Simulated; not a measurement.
**Sb2Au: straining the crystal, uniaxial strain along c**

The task here is to estimate one member of a computed series from the others.

Program: an electronic-structure code. Level of theory: DFT PBEsol, scalar-relativistic, plane waves, PAW. These are calculated values, not measurements.

2 further runs of the same task are left out: 2 set aside as unsound or not needed.

## The structure to begin with

Symmetry: Fm-3m, No. 225, cubic system. The conventional cell has a = 6.775 Å, b = 6.775 Å, c = 6.775 Å, α = 90.00°, β = 90.00°, γ = 90.00°. Around Sb (site symmetry -43m) lie 4 Au at 2.93 Å. Au (site symmetry m-3m) is surrounded by 8 Sb at 2.93 Å.

As a file:

```cif
data_structure
_symmetry_space_group_name_H-M 'P 1'
_symmetry_Int_Tables_number 1
_cell_length_a 4.7908
_cell_length_b 4.7908
_cell_length_c 6.7753
_cell_angle_alpha 90.000
_cell_angle_beta 90.000
_cell_angle_gamma 90.000
_cell_volume 155.51
loop_
_atom_site_label
_atom_site_type_symbol
_atom_site_fract_x
_atom_site_fract_y
_atom_site_fract_z
_atom_site_occupancy
Sb1 Sb 0.00000 0.50000 0.75000 1
Sb2 Sb 0.50000 0.00000 0.75000 1
Sb3 Sb 0.50000 0.00000 0.25000 1
Sb4 Sb 0.00000 0.50000 0.25000 1
Au1 Au 0.00000 0.00000 0.00000 1
Au2 Au 0.50000 0.50000 0.50000 1
```

The unstrained cell was computed beforehand with the same settings: E(σ→0) = -51646.1873 eV for 6 atoms, gap none (metal).

Set-up of the first run:

The input, input.yaml:

```yaml
crystal:
  lattice:
    - [3.4045691888, 3.4045691888, 0.0]
    - [-3.4045691888, 3.4045691888, 0.0]
    - [0.0, 0.0, 6.639756826]
  atoms:
    - { symbol: Sb, position: [0.0, 0.5, 0.75] }
    - { symbol: Sb, position: [0.5, 0.0, 0.75] }
    - { symbol: Sb, position: [0.5, 0.0, 0.25] }
    - { symbol: Sb, position: [0.0, 0.5, 0.25] }
    - { symbol: Au, position: [0.0, 0.0, 0.0] }
    - { symbol: Au, position: [0.5, 0.5, 0.5] }
basis:
  ecutwfc: 420
kpoints:
  mp_grid: { grid: [8, 8, 6] }
hamiltonian:
  xc: pbesol
scf:
  occupations: { method: gaussian, width: 0.1 }
output:
  forces: true
  stress: true
  eigenvalues: true
relax:
  adjacent_minimum: "off"
  f_tol: 0.008
  max_steps: 40
  cell: { stress_tol: 0.015, fix: [c, angles] }
```

Launch:

```
> dft run input.yaml --threads 1 --pin off --max-ram 2560MiB --backend cpu --events-out ev --progress --plain --runs-dir out
```

Among the steps run: At -2.0 %; At +2.0 %; Strain -4.0 %; Strain +4.0 %; Strain -6.0 %; The cell strained by +6.0 %.

One of the session's tables, all rows but one given; the rest of the session is left out.

It belongs to the step «Energy and stress against strain (a metal throughout)». Lengths are those of the vectors of the cell that was run; stresses in GPa:

```
strain (%)  ΔE (meV/atom)  a (Å)  b (Å)  c (Å)
      -6.0           14.1  4.910  4.910  6.369
      -4.0            5.5  4.871  4.871  6.504
      -2.0            0.6  4.830  4.830  6.640
      +0.0            0.0  4.791  4.791  6.775
      +2.0            1.1  4.749  4.749  6.911
      +4.0              ?      ?      ?      ?
      +6.0           10.1  4.666  4.666  7.182
```

**Question.** Estimate the row for strain (%) = +4.0.

Worked estimate for «ΔE (meV/atom)». A straight line through the neighbours (2.0, 1.1) and (6.0, 10.1) gives 1.1 + (10.1 − 1.1) × (4.0 − 2.0) / (6.0 − 2.0) = 5.6; a parabola fitted to 3 rows on both sides gives 4.5.

The run gave: ΔE (meV/atom): 4.9; a (Å): 4.709; b (Å): 4.709; c (Å): 7.046. In «ΔE (meV/atom)» the line misses by +0.7 and the parabola by -0.4.

ΔE is over the unstrained cell. Stress in GPa, positive in compression, on the Cartesian axes of the input. 

Wall times: PBEsol single point (6 atoms), 32 s on one thread of Arm Neoverse V1; PBEsol cell relaxation (7 runs, 3 to 6 atoms), 41 s to 2.5 min each on one thread of Arm Neoverse V2. Each time covers all that its run computed. The hosts were shared, so the times are rough. The program was a development build.
